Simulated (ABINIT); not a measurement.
Crystal: Ti2Co.

```
Co Ti
1.0
     0.00000    3.36500    3.36500
     3.36500    0.00000    3.36500
     3.36500    3.36500    0.00000
Co Ti
2 4
Cartesian
  5.0475 5.0475 5.0475
  3.3650 3.3650 3.3650
  2.5238 0.8413 2.5238
  2.5238 2.5238 0.8413
  0.8413 2.5238 2.5238
  0.8413 0.8413 0.8413
```

Base run:

```yaml
Program: ABINIT 10.8.3 (patched build)
Functional: PBEsol
Potentials_or_basis: JTH PAW PBE v2.0
Cutoff: 707 eV
k_mesh: 7 × 7 × 7
Occupations: fermi-dirac, width 0.05 eV
Spin: collinear spin, ferromagnetic start
Starting_moments: "[2.0, 2.0, 1.0, 1.0, 1.0, 1.0] μB"
```

Its results: band gap on the k mesh none (metal or under the smearing width); pressure 16.4 GPa; net moment 0.94 μB per cell; site moments Co +0.49; Ti +0.01 μB.

Task: The run is repeated on the same cell with these changes: k mesh from 7 × 7 × 7 to 5 × 5 × 5. What comes out?

Result: Band gap on the k mesh none (metal or under the smearing width); pressure 16.7 GPa; net moment 1.36 μB per cell; site moments Co +0.59; Ti +0.06 μB.

Caveats: small starting moments can end in a higher magnetic state in this program; the atomic spheres overlap; so large a pressure means that the cell lies far from this level's equilibrium, or that cutoff or potentials fall short (some runs); the potentials were made for another functional, which shifts forces and pressure (some runs); the PAW data sets were made with another functional, which shifts forces and pressure a little (some runs).

Wall times with 6 atoms in the input: PBEsol single point, 6 min; PBEsol band structure, 11 min. They ran on 4 MPI ranks of Arm Neoverse V1. Launch command: `mpirun --bind-to none -np 4 abinit run.abi > log 2>&1`. This isn't a like-for-like benchmark. The hosts were shared, so the times are rough.
